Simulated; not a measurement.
## Li₂S (Fm-3m), stationary points along a deformation path

The calculation used an electronic-structure code, DFT PBE, scalar-relativistic, plane waves, PAW. Cutoff 420 eV, Γ-centred 8×8×8 k-points, Gaussian smearing of 0.05 eV. No spin polarisation. Energies are free energies at this smearing, counted from the undisturbed cell; pressure is positive in compression.

The starting cell (as given, not relaxed at this level; it stands at 0.0 GPa):

```yaml
crystal:
  lattice:
    - [0.00000, 2.85400, 2.85400]
    - [2.85400, 0.00000, 2.85400]
    - [2.85400, 2.85400, 0.00000]
  atoms:
    - { symbol: Li, position: [0.25000, 0.25000, 0.25000] }
    - { symbol: Li, position: [0.75000, 0.75000, 0.75000] }
    - { symbol: S, position: [0.00000, 0.00000, 0.00000] }
```

At fixed volume and fractional coordinates, lengths along (0.000, 0.000, 1.000) are scaled against those across it; ρ is that ratio over its starting value. V = 15.498 Å³/atom. Δσ is the stress along the axis less the mean stress across it (compression positive).

```
    ρ  ΔE (meV/atom)  Δσ (GPa) space group
0.650          371.1     27.83       I4/mmm
0.707          237.7     21.54       I4/mmm
0.780          122.0     15.09       I4/mmm
0.850           52.8      9.92       I4/mmm
0.920           14.2      5.21       I4/mmm
0.960            3.5      2.60       I4/mmm
1.000            0.0      0.00        Fm-3m
1.050            5.1     -3.29       I4/mmm
1.100           20.0     -6.65       I4/mmm
1.200           76.5    -13.67       I4/mmm
1.300          165.9    -21.14       I4/mmm
1.414          304.3    -30.14       I4/mmm
1.500          432.3    -37.18       I4/mmm
```

How does the stress give the slope of the energy, and where is the energy stationary?

Along the path d ln(length) is 2/3 d ln ρ on the axis and −1/3 d ln ρ across it, so dE/d ln ρ = −(2/3) V Δσ: the energy falls with ρ where Δσ is positive. Δσ vanishes or changes sign at ρ = 1.000 (Fm-3m), a minimum at 0.0 meV/atom. Pairs of stationary points between two samples would go unseen, and could change a minimum read from distant neighbours into a maximum. At ρ = 1.000 the cell is cubic, where symmetry alone makes the stress isotropic and the slope zero.

Which shear constant sets the curvature at ρ = 1?

For a cubic crystal E/V = (2/3) C (ln ρ)² with C = C′ = (C11 − C12)/2, so Δσ = −2C ln ρ. The parabola of Δσ against ln ρ through ρ = 0.960, 1 and 1.050 gives C ≈ 33 GPa with the ions clamped, rough because the steps are large.

Integrate that slope from ρ = 1 to 1.200 by the trapezoid rule.

With V/N in Å³ and 1 eV/Å³ = 160.2 GPa the slopes at ρ = 1.000, 1.050, 1.100, 1.200 are 0, 212, 429, 881 meV/atom per unit of ln ρ. The steps add 5.2 + 14.9 + 57.0 = 77.1 meV/atom, against 76.5 from the energies; the trapezoid rule misses the curvature of the slope within each step.

Time and hardware: 13 of the runs behind this (PBE single point; inputs of 3 atoms) needed 1.4 to 3 s of wall time each (median 2.4 s), on one thread of Arm Neoverse V1. Launch command: `dft run input.yaml --threads 1 --pin off --max-ram 2560MiB --backend cpu --events-out ev --progress --plain --runs-dir out`. The hosts were shared with other jobs. The program was a development build.
